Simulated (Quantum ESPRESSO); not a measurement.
# ZrC (Fm-3m) in Quantum ESPRESSO: a series of runs, part 4 of 4

Quantum ESPRESSO 7.5. Earlier steps stand in the parts before.

### Step 5. Phonon dispersion, PBEsol

pw.in reads:

```
&CONTROL
  calculation = 'scf'
  prefix = 'pwscf'
  outdir = './tmp'
  pseudo_dir = './pseudo'
  tprnfor = .true.
  tstress = .true.
  disk_io = 'low'
/
&SYSTEM
  ibrav = 0
  nat = 2
  ntyp = 2
  ecutwfc = 82
  nbnd = 14
  occupations = 'smearing'
  smearing = 'mv'
  degauss = 0.01469973
/
&ELECTRONS
  conv_thr = 4d-10
  electron_maxstep = 120
  mixing_beta = 0.5
/
ATOMIC_SPECIES
Zr    91.2240 Zr.upf
C     12.0110 C.upf
CELL_PARAMETERS bohr
   0.0000000000    4.4692022847    4.4692022847
   4.4692022847    0.0000000000    4.4692022847
   4.4692022847    4.4692022847    0.0000000000
ATOMIC_POSITIONS bohr
Zr     4.4692022847    4.4692022847    4.4692022847
C      0.0000000000    0.0000000000    0.0000000000
K_POINTS automatic
8 8 8 0 0 0
```

relax.in reads:

```
&CONTROL
  calculation = 'vc-relax'
  prefix = 'pwscf'
  outdir = './tmp'
  pseudo_dir = './pseudo'
  tprnfor = .true.
  tstress = .true.
  disk_io = 'low'
  nstep = 40
  forc_conv_thr = 0.0001
  etot_conv_thr = 1d-06
/
&SYSTEM
  ibrav = 0
  nat = 2
  ntyp = 2
  ecutwfc = 82
  nbnd = 14
  occupations = 'smearing'
  smearing = 'mv'
  degauss = 0.01469973
/
&ELECTRONS
  conv_thr = 4d-10
  electron_maxstep = 120
  mixing_beta = 0.5
/
&IONS
  ion_dynamics = 'bfgs'
/
&CELL
  cell_dynamics = 'bfgs'
  press = 0
  press_conv_thr = 0.2
/
ATOMIC_SPECIES
Zr    91.2240 Zr.upf
C     12.0110 C.upf
CELL_PARAMETERS bohr
   0.0000000000    4.4692022847    4.4692022847
   4.4692022847    0.0000000000    4.4692022847
   4.4692022847    4.4692022847    0.0000000000
ATOMIC_POSITIONS bohr
Zr     4.4692022847    4.4692022847    4.4692022847
C      0.0000000000    0.0000000000    0.0000000000
K_POINTS automatic
8 8 8 0 0 0
```

scf2.in reads:

```
&CONTROL
  calculation = 'scf'
  prefix = 'pwscf'
  outdir = './tmp'
  pseudo_dir = './pseudo'
  tprnfor = .true.
  tstress = .true.
  disk_io = 'low'
/
&SYSTEM
  ibrav = 0
  nat = 2
  ntyp = 2
  ecutwfc = 82
  nbnd = 14
  occupations = 'smearing'
  smearing = 'mv'
  degauss = 0.01469973
/
&ELECTRONS
  conv_thr = 1d-13
  electron_maxstep = 120
  mixing_beta = 0.5
  startingpot = 'file'
  startingwfc = 'file'
/
ATOMIC_SPECIES
Zr    91.2240 Zr.upf
C     12.0110 C.upf
CELL_PARAMETERS bohr
   0.0000000000    4.4129510139    4.4129510139
   4.4129510139    0.0000000000    4.4129510139
   4.4129510139    4.4129510139    0.0000000000
ATOMIC_POSITIONS bohr
Zr     4.4129510139    4.4129510139    4.4129510139
C      0.0000000000    0.0000000000    0.0000000000
K_POINTS automatic
8 8 8 0 0 0
```

ph.in reads:

```
phonon_bands of ZrC
&INPUTPH
  prefix = 'pwscf'
  outdir = './tmp'
  tr2_ph = 1d-18
  fildyn = 'dyn'
  niter_ph = 90
  alpha_mix(1) = 0.4
  ldisp = .true.
  nq1 = 2
  nq2 = 2
  nq3 = 2
/
```

q2r.in reads:

```
&INPUT
  fildyn = 'dyn'
  zasr = 'crystal'
  flfrc = 'fc'
/
```

matdyn.in reads:

```
&INPUT
  asr = 'crystal'
  flfrc = 'fc'
  flfrq = 'freq'
  q_in_cryst_coord = .true.
  flvec = ' '
/
80
 0.0000000000  0.0000000000  0.0000000000
 0.0454545455  0.0000000000  0.0454545455
 0.0909090909  0.0000000000  0.0909090909
 0.1363636364  0.0000000000  0.1363636364
 0.1818181818  0.0000000000  0.1818181818
 0.2272727273  0.0000000000  0.2272727273
 0.2727272727  0.0000000000  0.2727272727
 0.3181818182  0.0000000000  0.3181818182
 0.3636363636  0.0000000000  0.3636363636
 0.4090909091  0.0000000000  0.4090909091
 0.4545454545  0.0000000000  0.4545454545
 0.5000000000  0.0000000000  0.5000000000
 0.5000000000  0.0500000000  0.5500000000
 0.5000000000  0.1000000000  0.6000000000
 0.5000000000  0.1500000000  0.6500000000
 0.5000000000  0.2000000000  0.7000000000
 0.5000000000  0.2500000000  0.7500000000
 0.4687500000  0.2812500000  0.7500000000
 0.4375000000  0.3125000000  0.7500000000
 0.4062500000  0.3437500000  0.7500000000
 0.3750000000  0.3750000000  0.7500000000
 0.3461538462  0.3461538462  0.6923076923
 0.3173076923  0.3173076923  0.6346153846
 0.2884615385  0.2884615385  0.5769230769
 0.2596153846  0.2596153846  0.5192307692
 0.2307692308  0.2307692308  0.4615384615
 0.2019230769  0.2019230769  0.4038461538
 0.1730769231  0.1730769231  0.3461538462
 0.1442307692  0.1442307692  0.2884615385
 0.1153846154  0.1153846154  0.2307692308
 0.0865384615  0.0865384615  0.1730769231
 0.0576923077  0.0576923077  0.1153846154
 0.0288461538  0.0288461538  0.0576923077
 0.0000000000  0.0000000000  0.0000000000
 0.0454545455  0.0454545455  0.0454545455
 0.0909090909  0.0909090909  0.0909090909
 0.1363636364  0.1363636364  0.1363636364
 0.1818181818  0.1818181818  0.1818181818
 0.2272727273  0.2272727273  0.2272727273
 0.2727272727  0.2727272727  0.2727272727
 0.3181818182  0.3181818182  0.3181818182
 0.3636363636  0.3636363636  0.3636363636
 0.4090909091  0.4090909091  0.4090909091
 0.4545454545  0.4545454545  0.4545454545
 0.5000000000  0.5000000000  0.5000000000
 0.5178571429  0.4642857143  0.5178571429
 0.5357142857  0.4285714286  0.5357142857
 0.5535714286  0.3928571429  0.5535714286
 0.5714285714  0.3571428571  0.5714285714
 0.5892857143  0.3214285714  0.5892857143
 0.6071428571  0.2857142857  0.6071428571
 0.6250000000  0.2500000000  0.6250000000
 0.5937500000  0.2500000000  0.6562500000
 0.5625000000  0.2500000000  0.6875000000
 0.5312500000  0.2500000000  0.7187500000
 0.5000000000  0.2500000000  0.7500000000
 0.5000000000  0.2750000000  0.7250000000
 0.5000000000  0.3000000000  0.7000000000
 0.5000000000  0.3250000000  0.6750000000
 0.5000000000  0.3500000000  0.6500000000
 0.5000000000  0.3750000000  0.6250000000
 0.5000000000  0.4000000000  0.6000000000
 0.5000000000  0.4250000000  0.5750000000
 0.5000000000  0.4500000000  0.5500000000
 0.5000000000  0.4750000000  0.5250000000
 0.5000000000  0.5000000000  0.5000000000
 0.4861111111  0.4861111111  0.5277777778
 0.4722222222  0.4722222222  0.5555555556
 0.4583333333  0.4583333333  0.5833333333
 0.4444444444  0.4444444444  0.6111111111
 0.4305555556  0.4305555556  0.6388888889
 0.4166666667  0.4166666667  0.6666666667
 0.4027777778  0.4027777778  0.6944444444
 0.3888888889  0.3888888889  0.7222222222
 0.3750000000  0.3750000000  0.7500000000
 0.6250000000  0.2500000000  0.6250000000
 0.5937500000  0.1875000000  0.5937500000
 0.5625000000  0.1250000000  0.5625000000
 0.5312500000  0.0625000000  0.5312500000
 0.5000000000  0.0000000000  0.5000000000
```

matdyn_dos.in reads:

```
&INPUT
  asr = 'crystal'
  flfrc = 'fc'
  dos = .true.
  fldos = 'phdos'
  nk1 = 12
  nk2 = 12
  nk3 = 12
  deltaE = 2
  flvec = ' '
  flfrq = ' '
/
```

matdyn_mesh.in reads:

```
&INPUT
  asr = 'crystal'
  flfrc = 'fc'
  flfrq = 'mesh'
  q_in_cryst_coord = .true.
  flvec = ' '
/
1000
 0.05000000  0.05000000  0.05000000
 0.05000000  0.05000000  0.15000000
 0.05000000  0.05000000  0.25000000
[... 997 further points of the even 10 x 10 x 10 mesh, shifted by half a step ...]
```

Potentials or basis: PseudoDojo 0.4.1 SR PBEsol standard.

The run is started by

```console
$ OMP_NUM_THREADS=1 pw.x -in pw.in > pw.out
$ OMP_NUM_THREADS=1 pw.x -in relax.in > relax.out
$ OMP_NUM_THREADS=1 pw.x -in scf2.in > scf2.out
$ OMP_NUM_THREADS=1 ph.x -in ph.in > ph.out
$ OMP_NUM_THREADS=1 q2r.x -in q2r.in > q2r.out
$ OMP_NUM_THREADS=1 matdyn.x -in matdyn.in > matdyn.out
$ OMP_NUM_THREADS=1 matdyn.x -in matdyn_dos.in > matdyn_dos.out
$ OMP_NUM_THREADS=1 matdyn.x -in matdyn_mesh.in > matdyn_mesh.out
```

pw.out:

```text
This program is part of the open-source Quantum ESPRESSO suite
     for quantum simulation of materials; please cite
[... 9 lines left out ...]
     --------------------
     sticks:   dense  smooth     PW     G-vecs:    dense   smooth      PW
     Sum         913     913    271                17933    17933    2975

     Using Slab Decomposition

     bravais-lattice index     =            0
     lattice parameter (alat)  =       6.3204  a.u.
     unit-cell volume          =     178.5336 (a.u.)^3
     number of atoms/cell      =            2
     number of atomic types    =            2
     number of electrons       =        16.00
     number of Kohn-Sham states=           14
     kinetic-energy cutoff     =      82.0000  Ry
     charge density cutoff     =     328.0000  Ry
     scf convergence threshold =      4.0E-10
     mixing beta               =       0.5000
     number of iterations used =            8  plain     mixing
     Exchange-correlation= PBESOL
                           (   1   4  10   8   0   0   0)

     celldm(1)=   6.320406  celldm(2)=   0.000000  celldm(3)=   0.000000
     celldm(4)=   0.000000  celldm(5)=   0.000000  celldm(6)=   0.000000

     crystal axes: (cart. coord. in units of alat)
               a(1) = (   0.000000   0.707107   0.707107 )
               a(2) = (   0.707107   0.000000   0.707107 )
               a(3) = (   0.707107   0.707107   0.000000 )

     reciprocal axes: (cart. coord. in units 2 pi/alat)
               b(1) = ( -0.707107  0.707107  0.707107 )
               b(2) = (  0.707107 -0.707107  0.707107 )
               b(3) = (  0.707107  0.707107 -0.707107 )

     PseudoPot. # 1 for Zr read from file:
     Zr.upf
     Pseudo is Norm-conserving + core correction, Zval = 12.0
     Generated using ONCVPSP code by D. R. Hamann
     Using radial grid of 1604 points,  6 beta functions with:
                l(1) =   0
                l(2) =   0
                l(3) =   1
                l(4) =   1
                l(5) =   2
                l(6) =   2

     PseudoPot. # 2 for C  read from file:
     C.upf
     Pseudo is Norm-conserving + core correction, Zval =  4.0
     Generated using ONCVPSP code by D. R. Hamann
     Using radial grid of 1248 points,  4 beta functions with:
                l(1) =   0
                l(2) =   0
                l(3) =   1
                l(4) =   1

     atomic species   valence    mass     pseudopotential
     Zr               12.00    91.22400     Zr( 1.00)
     C                 4.00    12.01100     C ( 1.00)

     48 Sym. Ops., with inversion, found

   Cartesian axes

     site n.     atom                  positions (alat units)
         1        Zr     tau(   1) = (   0.7071068   0.7071068   0.7071068  )
         2        C      tau(   2) = (   0.0000000   0.0000000   0.0000000  )

     number of k points=    29  Marzari-Vanderbilt smearing, width (Ry)=  0.0147
                       cart. coord. in units 2pi/alat
        k(    1) = (   0.0000000   0.0000000   0.0000000), wk =   0.0039062
        k(    2) = (   0.0883883   0.0883883  -0.0883883), wk =   0.0312500
        k(    3) = (   0.1767767   0.1767767  -0.1767767), wk =   0.0312500
        k(    4) = (   0.2651650   0.2651650  -0.2651650), wk =   0.0312500
        k(    5) = (  -0.3535534  -0.3535534   0.3535534), wk =   0.0156250
        k(    6) = (   0.1767767   0.0000000   0.0000000), wk =   0.0234375
[... 21 lines left out ...]
        k(   28) = (  -0.7071068   0.1767767  -0.0000000), wk =   0.0468750
        k(   29) = (  -0.7071068   0.3535534   0.0000000), wk =   0.0234375

     Dense  grid:    17933 G-vectors     FFT dimensions: (  40,  40,  40)

     Initial potential from superposition of free atoms

     starting charge      15.9978, renormalised to      16.0000
     Starting wfcs are   14 randomized atomic wfcs

     Self-consistent Calculation

     iteration #  1     ecut=    82.00 Ry     beta= 0.50
     Davidson diagonalization with overlap
     ethr =  1.00E-02,  avg # of iterations =  3.3

     total energy              =    -113.10410418 Ry
     estimated scf accuracy    <       0.57741376 Ry
[... 64 lines left out ...]
     iteration # 11     ecut=    82.00 Ry     beta= 0.50
     Davidson diagonalization with overlap
     ethr =  3.16E-12,  avg # of iterations =  1.7

     End of self-consistent calculation

          k = 0.0000 0.0000 0.0000 (  2229 PWs)   bands (ev):

   -33.5221 -11.2746 -11.2746 -11.2746   3.3152  15.5013  15.5013  15.5013
    15.5917  15.5917  15.5917  17.2967  17.2967  21.6089

          k = 0.0884 0.0884-0.0884 (  2211 PWs)   bands (ev):
[... 16 lines left out ...]
   -33.4274 -12.0836 -11.3503 -11.3503   6.3526   9.2733  11.6599  11.6599
    18.9347  18.9347  19.7519  20.9646  24.4957  24.4957

          k = 0.1768 0.0000 0.0000 (  2213 PWs)   bands (ev):

   -33.5038 -11.3921 -11.3145 -11.3145   3.7454  13.0860  14.4901  14.4901
    15.0085  17.2541  17.2541  17.4977  19.4689  22.8037

          k = 0.2652 0.0884-0.0884 (  2233 PWs)   bands (ev):
[... 21 lines left out ...]
   -33.4547 -11.7911 -11.4219 -11.3119   5.0493  11.0157  12.2311  12.6597
    17.0104  17.6374  18.7355  20.4812  23.2589  23.7203

          k = 0.0000-0.1768 0.1768 (  2227 PWs)   bands (ev):

   -33.4881 -11.5434 -11.3582 -11.2847   4.1583  12.5568  13.1138  13.5167
    16.1448  17.2592  17.3776  18.8124  21.0460  23.2556

          k = 0.3536 0.0000 0.0000 (  2221 PWs)   bands (ev):

   -33.4595 -11.6518 -11.4103 -11.4103   4.5351  11.3061  13.9228  14.1740
    14.1740  18.0250  19.0962  19.0962  20.9754  25.4848

          k = 0.4419 0.0884-0.0884 (  2241 PWs)   bands (ev):
[... 11 lines left out ...]
   -33.4099 -11.9092 -11.6413 -11.4083   5.6397  10.4461  12.1174  12.2170
    17.6785  18.6313  19.2918  21.7518  23.6534  25.0160

          k = 0.0000-0.3536 0.3536 (  2239 PWs)   bands (ev):

   -33.4277 -11.8514 -11.5876 -11.3517   5.5551  10.4165  12.0193  12.3093
    17.6168  18.7553  19.0728  20.4798  24.0771  24.4477

          k = 0.5303-0.0000 0.0000 (  2237 PWs)   bands (ev):

   -33.4149 -11.8822 -11.5052 -11.5052   4.6690  11.6510  13.0870  14.3876
    14.3876  18.6290  20.0378  20.0378  22.1244  25.6998

          k =-0.0884-0.6187 0.6187 (  2246 PWs)   bands (ev):

   -33.4009 -11.9256 -11.5829 -11.5164   4.7392  12.0629  12.5232  13.9336
    14.9159  19.6425  20.0268  20.0349  22.4117  25.1997

          k = 0.0000-0.5303 0.5303 (  2245 PWs)   bands (ev):

   -33.3989 -11.8519 -11.7275 -11.4766   5.1221  11.5062  12.2353  12.9956
    16.0089  19.3116  19.8260  21.7620  21.8798  26.3362

          k =-0.7071 0.0000 0.0000 (  2232 PWs)   bands (ev):

   -33.3964 -11.9701 -11.5442 -11.5442   4.5160  12.4430  12.7864  14.5959
    14.5959  18.9090  20.0752  20.0752  22.3487  24.6515

          k = 0.3536 0.1768 0.0000 (  2233 PWs)   bands (ev):

   -33.4501 -11.7492 -11.4627 -11.3563   4.9159  11.0534  12.8365  12.8539
    15.8701  18.6952  18.8556  19.7589  22.2862  25.0258

          k =-0.2652-0.4419 0.6187 (  2242 PWs)   bands (ev):
[... 16 lines left out ...]
   -33.4008 -11.8601 -11.6782 -11.5029   5.2187  11.4177  12.1934  12.6144
    16.6630  18.7757  19.9762  21.3895  22.2196  26.2707

          k = 0.0000-0.3536 0.5303 (  2246 PWs)   bands (ev):

   -33.4054 -11.8353 -11.7105 -11.4564   5.4389  10.9107  12.1839  12.3333
    17.7672  18.0116  19.8099  21.1250  23.0537  26.2752

          k =-0.7071 0.1768-0.0000 (  2236 PWs)   bands (ev):

   -33.3963 -11.9095 -11.6085 -11.5548   4.8251  12.3214  12.3993  13.0873
    15.7081  19.5157  20.0799  20.1927  22.1804  25.7612

          k =-0.7071 0.3536 0.0000 (  2244 PWs)   bands (ev):

   -33.3962 -11.7608 -11.7608 -11.5653   5.1882  11.9363  12.1870  12.1870
    17.7693  17.7693  20.0846  21.4209  21.4660  27.8606

     the Fermi energy is    14.5002 ev

!    total energy              =    -113.33838647 Ry
     estimated scf accuracy    <          9.4E-11 Ry
     smearing contrib. (-TS)   =       0.00007179 Ry
     internal energy E=F+TS    =    -113.33845826 Ry

     The total energy is F=E-TS. E is the sum of the following terms:
     one-electron contribution =      -8.13771686 Ry
     hartree contribution      =      12.71500856 Ry
     xc contribution           =     -24.14148830 Ry
     ewald contribution        =     -93.77426165 Ry

     convergence has been achieved in  11 iterations

     Forces acting on atoms (cartesian axes, Ry/au):

     atom    1 type  1   force =    -0.00000000    0.00000000   -0.00000000
     atom    2 type  2   force =     0.00000000    0.00000000   -0.00000000

     Total force =     0.000000     Total SCF correction =     0.000000

     Computing stress (Cartesian axis) and pressure

          total   stress  (Ry/bohr**3)                   (kbar)     P=      -83.33
  -0.00056646   0.00000000   0.00000000          -83.33        0.00        0.00
   0.00000000  -0.00056646   0.00000000            0.00      -83.33        0.00
   0.00000000   0.00000000  -0.00056646            0.00        0.00      -83.33

=------------------------------------------------------------------------------=
   JOB DONE.
=------------------------------------------------------------------------------=
```

It took 7.4 min on 1 thread of Intel Xeon 6975P-C (Granite Rapids), shared host; peak memory 0.09 GiB.

What came out:

| Item | Value |
| --- | --- |
| Free energy | -1542.0735 eV |
| Relaxed volume | 12.73 Å³/atom |
| Relaxed cell | a = 3.303 Å, b = 3.303 Å, c = 3.303 Å, α = 60.00°, β = 60.00°, γ = 60.00° |
| Space group after relaxing (to 0.05 Å) | Fm-3m (No. 225) |
| Pressure after relaxing | 0.0 GPa |
| Band gap on the k mesh | none (metal or under the smearing width) |
| Highest phonon frequency | 667 cm⁻¹ |
| Zero-point energy | 0.070 eV/atom |

Step by step:
```
step  energy change (eV)  largest force (eV/Å)  pressure (GPa)  volume (Å³)
   1              0.0000                0.0000           -8.33        26.46
   2             -0.0260                0.0000            1.14        25.35
   3             -0.0265                0.0000           -0.06        25.48
   4             -0.0265                0.0000            0.00        25.47
```

Final structure:
```
Zr C
1.0
     0.00000    2.33523    2.33523
     2.33523    0.00000    2.33523
     2.33523    2.33523    0.00000
Zr C
1 1
Direct
  0.50000 0.50000 0.50000
  0.00000 0.00000 0.00000
```

Phonon frequencies in cm⁻¹ (negative: imaginary):
```
              q point              frequencies
(0.000, 0.000, 0.000)        0 0 0 458 458 458
(0.318, 0.000, 0.318)  203 203 243 496 496 537
(0.500, 0.150, 0.650)  228 238 265 498 511 545
(0.346, 0.346, 0.692)  202 260 272 493 556 564
(0.144, 0.144, 0.288)  124 167 218 478 505 543
(0.091, 0.091, 0.091)    61 61 101 463 463 476
(0.409, 0.409, 0.409)  183 183 319 523 523 652
(0.589, 0.321, 0.589)  201 240 290 500 540 592
(0.500, 0.275, 0.725)  227 253 260 508 539 546
(0.500, 0.450, 0.550)  190 196 326 525 530 658
(0.431, 0.431, 0.639)  196 224 305 509 535 618
(0.562, 0.125, 0.562)  218 234 268 480 496 541
```

Phonon frequencies at the corners of the path (cm⁻¹, interpolated; i marks imaginary ones):
| point | frequencies |
| --- | --- |
| Γ | 0 0 0 458 458 458 |
| X | 221 221 269 476 476 536 |
| W | 231 255 255 510 540 540 |
| K | 208 261 264 489 543 552 |
| L | 189 189 330 529 529 667 |
| U | 208 261 264 489 543 552 |

Phonon states per cell in windows of 50 cm⁻¹ (negative: imaginary):
```
from (cm⁻¹)  total    Zr     C
          0   0.00  0.00  0.00
         50   0.03  0.03  0.00
        100   0.14  0.14  0.01
        150   0.77  0.76  0.01
        200   1.16  1.15  0.01
        250   0.76  0.76  0.00
        300   0.15  0.15  0.00
        350   0.00  0.00  0.00
        400   0.00  0.00  0.00
        450   0.66  0.02  0.64
        500   1.49  0.01  1.48
        550   0.57  0.00  0.57
        600   0.25  0.00  0.25
        650   0.02  0.00  0.02
```

Harmonic thermodynamics per atom at this volume (zero-point energy 70.2 meV, Debye temperature from the second moment 763 K):
```csv
T (K),free energy (meV),entropy (k_B),heat capacity Cv (k_B)
50,70.2,0.04,0.15
100,69.5,0.32,0.74
200,63.2,1.16,1.71
298.15,50.0,1.95,2.25
500,4.2,3.24,2.68
800,-97.7,4.55,2.87
```

Caveat: the mesh is thin for the phonons of a metal; the q mesh is small, so phonon branches between its points and thermal values are rough.

### Step 6. The runs side by side

```csv
task,level,potentials or basis,k mesh,cutoff (eV),smearing,form of the LDA correlation,q mesh,gap on the mesh (eV),pressure (GPa)
phonons,PBEsol,SPMS 1.0 PBE,10 × 10 × 10,1197,gaussian 0.136 eV,-,-,none,0.0
phonon dispersion,LDA,PseudoDojo 0.4.1 SR LDA standard,8 × 8 × 8,1116,cold 0.2 eV,PW92,2 × 2 × 2,none,0.0
phonon dispersion,PBE,PseudoDojo 0.4.1 SR PBE standard,8 × 8 × 8,1116,cold 0.2 eV,-,2 × 2 × 2,none,0.0
phonon dispersion,PBEsol,PseudoDojo 0.4.1 SR PBEsol standard,8 × 8 × 8,1116,cold 0.2 eV,-,2 × 2 × 2,none,0.0
```

Alike in all rows: no spin polarisation; cell relaxed.

Caveats: the mesh is thin for the phonons of a metal (some runs); the potentials were made for another functional, which shifts forces and pressure (some runs).

Total energies depend on the potentials used, so only differences within one code and one set of settings carry meaning.
